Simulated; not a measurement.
**Stationary points along a deformation path in CsI**

All numbers below come from an electronic-structure code, DFT PBE, scalar-relativistic, plane waves, PAW. Cutoff 420 eV, Γ-centred 6×6×6 k-points, Gaussian smearing of 0.05 eV. Spin–orbit coupling is left out, which matters for the heavy elements here. No spin polarisation. Energies are free energies at this smearing, counted from the undisturbed cell; pressure is positive in compression.

The undisturbed cell (as given, not relaxed at this level; it stands at 0.8 GPa):

```
CELL_PARAMETERS angstrom
4.56670 0.00000 0.00000
0.00000 4.56670 0.00000
0.00000 0.00000 4.56670
ATOMIC_POSITIONS crystal
Cs 0.00000 0.00000 0.00000
I 0.50000 0.50000 0.50000
```

At fixed volume and fractional coordinates, lengths along (0.577, 0.577, 0.577) are scaled against those across it; ρ is that ratio over its starting value. V = 47.619 Å³/atom. Δσ is the stress along the axis less the mean stress across it (compression positive).

```csv
ρ,ΔE (meV/atom),Δσ (GPa),space group
0.500,4036.6,85.37,R-3m
0.600,1544.6,51.28,R-3m
0.710,433.7,19.17,R-3m
0.850,56.8,4.41,R-3m
0.930,8.5,1.32,R-3m
1.000,0.0,0.00,Pm-3m
1.080,6.0,-0.69,R-3m
1.200,24.4,-0.97,R-3m
1.410,53.2,-0.77,R-3m
1.700,73.6,-0.32,R-3m
2.000,78.1,0.00,Fm-3m
```

How does the stress give the slope of the energy, and where is the energy stationary?

Along the path d ln(length) is 2/3 d ln ρ on the axis and −1/3 d ln ρ across it, so dE/d ln ρ = −(2/3) V Δσ: the energy falls with ρ where Δσ is positive. Δσ vanishes or changes sign at ρ = 1.000 (Pm-3m), a minimum at 0.0 meV/atom; at ρ = 2.000 (Fm-3m, an end of the scan), at 78.1 meV/atom. Pairs of stationary points between two samples would go unseen, and could change a minimum read from distant neighbours into a maximum. At ρ = 1.000, 2.000 the cell is cubic, where symmetry alone makes the stress isotropic and the slope zero.

Which shear constant sets the curvature at ρ = 1?

For a cubic crystal E/V = (2/3) C (ln ρ)² with C = C44, so Δσ = −2C ln ρ. The parabola of Δσ against ln ρ through ρ = 0.930, 1 and 1.080 gives C ≈ 6.9 GPa with the ions clamped, rough because the steps are large. It is the stress–strain coefficient at this cell's pressure of 0.8 GPa, not the zero-pressure constant.

The gap closes along the scan, which can put kinks into the curve.

Run times: 11 of the runs behind this (PBE single point; inputs of 2 atoms) took 1.6 to 4 s of wall time each (median 2.5 s), on one thread of Arm Neoverse V2. Launch command: `dft run input.yaml --threads 1 --pin off --max-ram 2560MiB --backend cpu --events-out ev --progress --plain --runs-dir out`. The hosts were shared, and the program was a development build.
